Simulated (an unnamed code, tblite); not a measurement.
## A script for KAlMo₂O₈ (GFN2-xTB)

These are simulated results from tblite 0.8.0, not measurements. The cell began as a database structure and was relaxed with r2SCAN in plane waves (unnamed code). It may be hypothetical. All runs are without spin polarisation.

It is trigonal, P-3m1 (No. 164); conventional cell a = 5.554 Å, c = 7.018 Å, 15.62 Å³ an atom. K has 12 O at 2.83–3.21 Å; Al has 6 O at 1.89 Å; Mo has 4 O at 1.72–1.78 Å; O has 1 Mo at 1.78 Å and 1 Al at 1.89 Å and 1 K at 2.83 Å; O has 1 Mo at 1.72 Å and 3 K at 3.21 Å.

tblite solves periodic systems at the zone centre alone, so the script builds a cluster of 2×2×2 conventional cells (96 atoms), which folds in a coarse mesh of k points.

Input script:

```python
import json
from ase import Atoms
from ase.build import make_supercell
from ase.units import Bohr, GPa, Hartree
from tblite.interface import Calculator

atoms = Atoms(['K', 'Al', 'Mo', 'Mo', 'O', 'O', 'O', 'O', 'O', 'O', 'O', 'O'],
              cell=[[5.55415362, 0.0, 0.0], [-2.77707681, 4.81003813, 0.0], [0.0, 0.0, 7.01802223]],
              scaled_positions=[[0.0, 0.0, 0.5], [0.0, 0.0, 0.0], [0.666666667, 0.333333333, 0.23836915], [0.333333333, 0.666666667, 0.76163085], [0.157954942, 0.842045058, 0.840884221], [0.157954942, 0.315909884, 0.840884221], [0.684090116, 0.842045058, 0.840884221], [0.842045058, 0.684090116, 0.159115779], [0.666666667, 0.333333333, 0.483758319], [0.333333333, 0.666666667, 0.516241681], [0.315909884, 0.157954942, 0.159115779], [0.842045058, 0.157954942, 0.159115779]],
              pbc=True)
cluster = make_supercell(atoms, [[2, 0, 0], [0, 2, 0], [0, 0, 2]])
calc = Calculator('GFN2-xTB', cluster.numbers, cluster.positions / Bohr, lattice=cluster.cell[:] / Bohr, periodic=cluster.pbc)
calc.set('temperature', 0.02 / Hartree)
calc.set('max-iter', 150)
res = calc.singlepoint()
levels = res.get('orbital-energies') * Hartree
nv = round(res.get('orbital-occupations').sum() / 2)
cells = len(cluster) // len(atoms)
out = {'energy_per_cell': res.get('energy') * Hartree / cells, 'homo': levels[nv - 1], 'lumo': levels[nv],
       'stress': (-res.get('virial') * Hartree / cluster.get_volume() / GPa).tolist(), 'charges': res.get('charges')[:len(atoms)].tolist(), 'electrons': 2 * nv / cells}
json.dump(out, open('results.json', 'w'))
for key, value in out.items():
    print(key, value)
```

Command: `python run.py`.

The log:

```
------------------------------------------------------------
  cycle        total energy    energy error   density error
------------------------------------------------------------
      1     -280.8338146463  -2.8167531E+02   1.1391520E+00
      2     -288.6373079258  -7.8034933E+00   6.0103133E-01
      3     -290.3486324598  -1.7113245E+00   1.2102973E+00
      4     -306.8344926410  -1.6485860E+01   1.4621008E-01
      5     -307.0603068252  -2.2581418E-01   2.7376927E-01
      6     -306.8821606473   1.7814618E-01   1.5099532E-01
      7     -307.6390291933  -7.5686855E-01   2.0702620E-01
      8     -307.8010152710  -1.6198608E-01   3.3649398E-02
      9     -307.8020120537  -9.9678268E-04   2.4596152E-02
     10     -307.8211005731  -1.9088519E-02   1.3011700E-02
     11     -307.8239775870  -2.8770140E-03   7.8679743E-03
     12     -307.8241509138  -1.7332680E-04   7.7615917E-03
     13     -307.8243585365  -2.0762268E-04   5.0018111E-03
     14     -307.8244030426  -4.4506107E-05   2.9987962E-03
     15     -307.8244451008  -4.2058202E-05   6.5725846E-04
     16     -307.8244475770  -2.4761511E-06   3.3972617E-04
     17     -307.8244479652  -3.8824680E-07   9.6196728E-05
     18     -307.8244480509  -8.5686111E-08   5.9711701E-05
     19     -307.8244480665  -1.5585499E-08   4.4234385E-05
     20     -307.8244480757  -9.2509822E-09   2.9318812E-05
     21     -307.8244480781  -2.4221549E-09   1.8177906E-05
------------------------------------------------------------

energy_per_cell -1047.0412355490175
homo -13.960784487585284
lumo -12.492627413556379
stress [[-4.162824107187526, -0.000541616978239998, -9.440896762241975e-08], [-0.0005416169782400603, -4.163449481959631, 1.3957739177058236e-06], [-9.440896783513762e-08, 1.3957739181046303e-06, -6.60141607656573]]
charges [1.034565500987435, 0.467792034746521, 0.808583342854464, 0.8085799812319812, -0.36868622198895684, -0.3686874784601404, -0.3686862300091538, -0.36868788603064173, -0.4537019128140749, -0.4537011176126349, -0.3686891588538579, -0.3686878749043079]
electrons 64.0
```

The cycle table is in hartree for the whole cluster, and the lines after it are in eV (the energy for one cell). The printed stress is in GPa and positive in compression, and the pressure is its mean diagonal.

GFN2-xTB gives a gap of 1.47 eV. On the same cell, plane-wave PBE (unnamed code, 6×6×4 k points and the special points) gives a gap of 3.99 eV and r2SCAN a gap of 4.36 eV; on shared hosts these took about 19 and 34 core-seconds on the 12-atom cell. Semilocal gaps usually lie below measured ones. xTB was fitted to molecules, so gaps, charges and pressures of solids can be far off, and the gap also depends on the size of the cluster.

The same script was run on cells scaled at fixed shape and fractional coordinates:

```
volume (Å³/atom)  energy (meV/atom)  pressure (GPa, positive in compression)  gap (eV)
           13.75                7.1                                     7.69      1.80
           14.69              -14.6                                     0.25      1.62
           15.62                0.0                                    -4.98      1.47
           16.56               40.5                                    -8.63      1.33
           17.50               99.6                                   -11.39      1.22
```

A Birch-Murnaghan fit puts the minimum at 14.73 Å³/atom, 5.7 % below the given cell, with a bulk modulus of 95.2 GPa at fixed shape.

xTB was fitted mostly to molecules, and a small cluster samples few k points, so gaps, pressures and kinks along a curve can be far from a solid's.

The runs are scalar-relativistic, without spin-orbit coupling.
